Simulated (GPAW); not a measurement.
Input of a GPAW 26.7.0 run:

Contents of run.py:

```python
from ase.dft.bandgap import bandgap
from ase.io import read, write
from ase.units import GPa
from gpaw import GPAW, PW

atoms = read('POSCAR')

calc = GPAW(mode=PW(600),
            xc='PBE',
            kpts={'size': (8, 8, 8), 'gamma': True},
            occupations={'name': 'methfessel-paxton', 'order': 0, 'width': 0.1},
            nbands=13,
            convergence={'density': 1e-05, 'energy': 1e-05},
            maxiter=150,
            txt='gpaw.txt')
atoms.calc = calc
energy = atoms.get_potential_energy()
forces = atoms.get_forces()
stress = atoms.get_stress()
calc.write('gs.gpw')
write('result.traj', atoms)
print(f'Energy: {energy:.6f} eV')
print('Forces (eV/A):')
print(forces.round(4))
print('Stress (GPa):', (stress / GPa).round(3))
print('Fermi level:', round(calc.get_fermi_level(), 4), 'eV')
print(f'Gap: {bandgap(calc)[0]:.4f} eV, direct: {bandgap(calc, direct=True)[0]:.4f} eV')
```

File POSCAR:

```
GeSe
1.0
    0.0000000000      2.8084536552      2.8084536552
    2.8084536552      0.0000000000      2.8084536552
    2.8084536552      2.8084536552      0.0000000000
Se Ge
1 1
Direct
    0.5000000000      0.5000000000      0.5000000000
    0.0000000000      0.0000000000      0.0000000000
```

Potentials or basis: GPAW PAW data sets (gpaw-data 1.2.1), pw.

The run is started by

```bash
$ OMP_NUM_THREADS=1 python run.py
```

Problem. Estimate the pressure.

Solution. 1.2 GPa.

Problem. What does it give for the band gap on the k mesh?

Solution. 0.14 eV, direct.

A k mesh can miss the band edges.

Cost: the PBE single point behind this (2 atoms in its input) took 8.6 s on one thread of Intel Xeon Platinum 8488C (Sapphire Rapids). The host was shared with other jobs, which can slow a run.
